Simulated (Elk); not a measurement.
TiPt₃: Fourier components of the all-electron density

```
Ti Pt
1.0
     3.92453    0.00000    0.00000
     0.00000    3.92453    0.00000
     0.00000    0.00000    3.92453
Ti Pt
1 3
Cartesian
  0.0000 0.0000 0.0000
  1.9623 1.9623 0.0000
  1.9623 0.0000 1.9623
  0.0000 1.9623 1.9623
```

Atoms are numbered in the order listed.

Structure from Materials Project entry mp-12107 (possibly hypothetical), not relaxed further.

No spin–orbit coupling, which matters for the heavy atoms here.

Method: DFT, PBE, all-electron APW+lo, Dirac cores, scalar-relativistic bands in Elk 11.2.3 with local patches.

Sampling and basis: a Γ-centred 9×9×9 k mesh, Fermi–Dirac smearing of 0.0816 eV, R·Kmax = 8 on the mean sphere radius, lmax = 10, no spin polarisation; no run of a second program bears this one out, and levels, gaps and moments can depend on Elk's basis and start.

|F| is in electrons for the cell listed above (4 atoms), for atoms at rest (no thermal factor, no anomalous dispersion); h k l refer to that cell's reciprocal vectors, one member of each set of equal d and |F|.

| h k l | count | d (Å) | sin θ/λ (1/Å) | F modulus (e) |
| --- | --- | --- | --- | --- |
| 0 1 0 | 6 | 3.9245 | 0.127 | ? |
| 0 1 -1 | 12 | 2.7751 | 0.180 | 51.20 |
| 1 -1 -1 | 8 | 2.2658 | 0.221 | 208.41 |
| 2 0 0 | 6 | 1.9623 | 0.255 | 199.45 |
| 1 0 2 | 24 | 1.7551 | 0.285 | 46.05 |
| 2 -1 -1 | 24 | 1.6022 | 0.312 | ? |
| 2 -2 0 | 12 | 1.3875 | 0.360 | 174.94 |
| 2 1 -2 | 24 | 1.3082 | 0.382 | 41.74 |
| 3 0 0 | 6 | 1.3082 | 0.382 | 41.81 |
| 3 0 1 | 24 | 1.2410 | 0.403 | 40.97 |
| 3 1 -1 | 24 | 1.1833 | 0.423 | 162.23 |
| 2 2 2 | 8 | 1.1329 | 0.441 | ? |
| 0 2 3 | 24 | 1.0885 | 0.459 | 38.72 |
| 2 -3 -1 | 48 | 1.0489 | 0.477 | 38.05 |
| 0 0 4 | 6 | 0.9811 | 0.510 | 146.66 |
| 0 4 -1 | 24 | 0.9518 | 0.525 | 36.29 |
| 3 2 2 | 24 | 0.9518 | 0.525 | 36.21 |
| 3 3 0 | 12 | 0.9250 | 0.541 | 35.58 |
| 1 1 -4 | 24 | 0.9250 | 0.541 | 35.71 |
| 3 1 -3 | 24 | 0.9003 | 0.555 | 139.29 |
| 4 2 0 | 24 | 0.8776 | 0.570 | 137.15 |
| 4 -1 -2 | 48 | 0.8564 | 0.584 | 34.10 |
| 2 3 -3 | 24 | 0.8367 | 0.598 | 33.58 |
| 2 -2 4 | 24 | 0.8011 | 0.624 | 129.41 |
| 4 3 0 | 24 | 0.7849 | 0.637 | 32.32 |
| 0 0 5 | 6 | 0.7849 | 0.637 | 32.36 |
| 4 3 -1 | 48 | 0.7697 | 0.650 | 31.89 |
| 1 -5 0 | 24 | 0.7697 | 0.650 | 31.93 |
| 3 -3 3 | 8 | 0.7553 | 0.662 | 124.41 |
| 1 -5 1 | 24 | 0.7553 | 0.662 | 124.47 |

Q: Fill in the row 2 -1 -1.

A: |F| = 44.74 e.

Q: Fill in the row 2 2 2.

A: |F| = 158.65 e.

Q: Fill in the row 0 1 0.

A: |F| = 53.51 e.

Q: What is F(000)?

A: The number of electrons in the cell, 256.

Run time: the Elk run behind this (4 atoms in its input) took 5.7 min of wall time on one thread of Arm Neoverse N1. Command: `OMP_NUM_THREADS=1 elk`. The host was shared, so the time is rough.
